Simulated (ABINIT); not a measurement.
Crystal: TaC.

```xyz
2
Lattice="0.0000 2.2230 2.2230 2.2230 0.0000 2.2230 2.2230 2.2230 0.0000" Properties=species:S:1:pos:R:3 pbc="T T T"
Ta    0.0000    0.0000    0.0000
C     2.2230    2.2230    2.2230
```

Base run:

| Item | Value |
| --- | --- |
| Program | ABINIT 10.8.3 (patched build) |
| Functional | SCAN |
| Potentials or basis | JTH PAW PBE v2.0 |
| Cutoff | 653 eV |
| k mesh | 10 × 10 × 10 |
| Occupations | fermi-dirac, width 0.05 eV |
| Spin | no spin polarisation |

Its results: band gap on the k mesh none (metal or under the smearing width); pressure 1.6 GPa.

Q: The run is repeated on the same cell with these changes: functional from SCAN to PBE; potentials or basis from JTH PAW PBE v2.0 to SG15 NC PBE v1.2; cutoff from 653 eV to 1116 eV; valence electrons from 17 to 31. What comes out?

A: Band gap on the k mesh none (metal or under the smearing width); pressure 6.4 GPa.

Caveats: spin-orbit coupling is left out, which moves the levels of the heavy elements; the PAW data sets were made with another functional, which shifts forces and pressure a little (some runs).

Wall-clock times with 2 atoms in the input: PBE band structure, 2.2 min; SCAN band structure, 3.4 min. They ran on one thread of Arm Neoverse V1. Launch command: `abinit run.abi > log 2>&1`. The times give a sense of scale, and aren't a controlled comparison. The hosts were shared, so the times are rough.
